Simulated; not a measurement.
## VSe2: the effect of functional

Crystal: VSe2.

```xyz
3
Lattice="3.3550 0.0000 0.0000 -1.6775 2.9055 0.0000 0.0000 0.0000 6.1340" Properties=species:S:1:pos:R:3 pbc="T T T"
Se    1.6775    0.9685    4.6005
Se    0.0000    1.9370    1.5335
V     0.0000    0.0000    0.0000
```

Alike in all runs:

* Program: an electronic-structure code
* Task: band structure
* Potentials or basis: all-electron LAPW, scalar-relativistic
* Cutoff: 270 eV (chosen from the basis error)
* Basis error allowed: 0.002 eV/atom
* k mesh: 9 × 9 × 5
* Occupations: fermi-dirac, width 0.05 eV
* Spin: collinear spin, ferromagnetic start
* Starting moments: [0.0, 0.0, 2.0] μB

```csv
functional,pressure (GPa),moment (μB),largest force (eV/Å)
PBEsol,-1.6,0.62,0.13
LDA,?,?,?
r2SCAN,3.9,1.05,0.17
```

Q: What does the run with functional LDA give?

A: Pressure -5.0 GPa; moment 0.00 μB; largest force 0.08 eV/Å.

Caveats: this functional lacks dispersion, which binds the layers, so the pressure and a relaxed spacing across them are unreliable (some runs); the starting moments weren't kept (some runs).

Wall times with 3 atoms in the input: PBEsol band structure, 40 s; LDA band structure, 42 s; r2SCAN band structure, 52 s. They ran on 4 threads of Intel Xeon Platinum 8375C (Ice Lake). Each time covers all that its run computed. The hosts were shared, and the program was a development build.
